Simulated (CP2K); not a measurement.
Write the native input for CP2K 2026.2 that does the following.

| Property | Result |
| --- | --- |
| Task | single point |
| Functional | PBE |
| Potentials or basis | POTENTIAL_UZH Se GTH-PBE-q6, V GTH-PBE-q13; TZVP-MOLOPT-PBE-GTH basis |
| Density cutoff | 6123 eV |
| k mesh | 9 × 9 × 5 |
| Occupations | fermi-dirac, width 0.05 eV |
| Spin | collinear spin, ferromagnetic start |
| Starting moments | [0.0, 0.0, 3.5] μB |
| SCF solver | diagonalisation with k points |
| Quickstep method | GPW |
| EPS_DEFAULT | 1.0E-10 |
| EPS_SCF | 1.0E-6 |
| MAX_SCF | 150 |
| SCF_GUESS | ATOMIC |
| k points reduced by the point group | yes |
| Mesh centred on Gamma | yes |
| CHOLESKY | OFF |
| EPS_EIGVAL | 1.0E-7 |
| MIXING METHOD | PULAY_MIXING |
| MIXING ALPHA | 0.4 |
| NBUFFER | 6 |
| NGRIDS | 5 |
| Basis sets | Se TZVP-MOLOPT-PBE-GTH-q6, V TZVP-MOLOPT-PBE-GTH-q13 |
| Potentials | Se GTH-PBE-q6 of POTENTIAL_UZH, V GTH-PBE-q13 of POTENTIAL_UZH |
| MULTIPLICITY of the start | 6 |
| ADDED_MOS | [15, 20] |
| REL_CUTOFF (Ry) | 60 Ry |
| MIXING BETA (1/bohr) | 1.5 1/bohr |
| CUTOFF of the grids | 450 Ry |

The system is VSe2.

```
Se V
1.0
     3.35500    0.00000    0.00000
    -1.67750    2.90552    0.00000
     0.00000    0.00000    6.13400
Se V
2 1
Direct
  0.66667 0.33333 0.75000
  0.33333 0.66667 0.25000
  0.00000 0.00000 0.00000
```

These files were run (other wordings do the same):

vse2_scf.inp

```
&GLOBAL
  PROJECT vse2_scf
  RUN_TYPE ENERGY_FORCE
  PRINT_LEVEL LOW
&END GLOBAL
&FORCE_EVAL
  METHOD QS
  STRESS_TENSOR ANALYTICAL
  &DFT
    BASIS_SET_FILE_NAME BASIS_MOLOPT_UZH
    POTENTIAL_FILE_NAME POTENTIAL_UZH
    UKS T
    MULTIPLICITY 6
    &MGRID
      CUTOFF 450
      REL_CUTOFF 60
      NGRIDS 5
    &END MGRID
    &QS
      METHOD GPW
      EPS_DEFAULT 1.0E-10
    &END QS
    &KPOINTS
      SCHEME MONKHORST-PACK 9 9 5
      GAMMA_CENTERED T
      SYMMETRY T
      SYMMETRY_BACKEND SPGLIB
    &END KPOINTS
    &SCF
      SCF_GUESS ATOMIC
      EPS_SCF 1.0E-6
      MAX_SCF 150
      ADDED_MOS 15 20
      CHOLESKY OFF
      EPS_EIGVAL 1.0E-7
      &DIAGONALIZATION ON
        ALGORITHM STANDARD
      &END DIAGONALIZATION
      &MIXING ON
        METHOD PULAY_MIXING
        ALPHA 0.4
        BETA 1.5
        NBUFFER 6
      &END MIXING
      &SMEAR ON
        METHOD FERMI_DIRAC
        ELECTRONIC_TEMPERATURE [K] 580.226
      &END SMEAR
    &END SCF
    &XC
      &XC_FUNCTIONAL PBE
      &END XC_FUNCTIONAL
    &END XC
    &PRINT
      &KPOINTS ON
      &END KPOINTS
      &MULLIKEN ON
      &END MULLIKEN
      &MO ON
        ENERGIES T
        OCCUPATION_NUMBERS T
        &EACH
          QS_SCF 0
        &END EACH
        ADD_LAST NUMERIC
      &END MO
      &LOWDIN ON
      &END LOWDIN
      &HIRSHFELD ON
        SHAPE_FUNCTION DENSITY
      &END HIRSHFELD
      &E_DENSITY_CUBE ON
        STRIDE 1
      &END E_DENSITY_CUBE
      &V_HARTREE_CUBE ON
        STRIDE 1
      &END V_HARTREE_CUBE
      &ELF_CUBE ON
        STRIDE 1
      &END ELF_CUBE
    &END PRINT
  &END DFT
  &SUBSYS
    &CELL
      ABC 3.3550000000 3.3550000000 6.1340000000
      ALPHA_BETA_GAMMA 90.0000000000 90.0000000000 120.0000000000
      PERIODIC XYZ
    &END CELL
    &COORD
      SCALED
      Se  0.6666666667 0.3333333333 0.7500000000
      Se  0.3333333333 0.6666666667 0.2500000000
      V   0.0000000000 0.0000000000 0.0000000000
    &END COORD
    &KIND Se
      BASIS_SET TZVP-MOLOPT-PBE-GTH-q6
      POTENTIAL GTH-PBE-q6
    &END KIND
    &KIND V
      BASIS_SET TZVP-MOLOPT-PBE-GTH-q13
      POTENTIAL GTH-PBE-q13
      MAGNETIZATION 3.5
    &END KIND
    &PRINT
      &ATOMIC_COORDINATES ON
      &END ATOMIC_COORDINATES
      &CELL ON
      &END CELL
      &SYMMETRY ON
      &END SYMMETRY
    &END PRINT
  &END SUBSYS
  &PRINT
    &FORCES ON
    &END FORCES
    &STRESS_TENSOR ON
    &END STRESS_TENSOR
  &END PRINT
&END FORCE_EVAL
```

Potentials or basis: POTENTIAL_UZH Se GTH-PBE-q6, V GTH-PBE-q13; TZVP-MOLOPT-PBE-GTH basis.

Launch:

```sh
$ OMP_NUM_THREADS=2 cp2k.psmp -i vse2_scf.inp -o vse2_scf.out
```

Results of the run:

- Pressure: 4.3 GPa
- Largest force: 0.469 eV/Å
- Net moment: 0.77 μB per cell
- Absolute moment: 1.08 μB per cell
- Site moments: Se -0.13; V +1.03 μB
- Mulliken charges: Se +0.18; V -0.35 e
- Hirshfeld charges: Se -0.02; V +0.04 e

Caveat: Mulliken charges move with the basis; this functional lacks dispersion, which binds the layers, so the pressure and a relaxed spacing across them are unreliable; the basis of atomic orbitals isn't converged, which shifts pressures, moduli and gaps.

It took 6 min on 2 threads of Intel(R) Xeon(R) Platinum 8259CL CPU @ 2.50GHz (Skylake/Cascade Lake) (shared host), peak memory 0.47 GiB.
